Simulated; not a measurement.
Crystal: GeS.

```
Ge S
1.0
     1.93412   -5.52900    0.00000
     1.93412    5.52900    0.00000
     0.00000    0.00000    3.86175
Ge S
2 2
Direct
  0.13830 0.86170 0.25000
  0.86170 0.13830 0.75000
  0.35090 0.64910 0.25000
  0.64910 0.35090 0.75000
```

Measurements of this composition are mostly on another form, of space group No. 62.

Base run:

* Program: an electronic-structure code
* Functional: PBEsol
* Potentials or basis: built-in PAW
* Cutoff: 420 eV (not typed: the program's choice for these potentials)
* k mesh: 7 × 7 × 7
* Occupations: fermi-dirac, width 0.05 eV
* Spin: no spin polarisation

Its results: band gap on the k mesh 0.72 eV, indirect (least direct gap 1.31 eV); pressure -1.8 GPa; largest force 0.169 eV/Å.

Q: The run is repeated on the same cell with these changes: functional from PBEsol to LDA. What comes out?

A: Band gap on the k mesh 0.72 eV, indirect (least direct gap 1.29 eV); pressure -3.5 GPa; largest force 0.088 eV/Å.

LDA binds more tightly than PBEsol, so the same cell stands under less pressure.

Caveats: the k mesh misses the band edges, so the gap on the mesh is wider than the one along the path; the PAW data sets come from PBE, with cores solved anew for the run's functional, which leaves a small shift of forces and pressure.

Wall-clock times with 4 atoms in the input: PBEsol band structure, 12 s; LDA band structure, 16 s. They ran on one thread of Intel Xeon at 2.3 GHz. The times give a sense of scale, and aren't a controlled comparison. The hosts were shared with other jobs. The program was a development build.
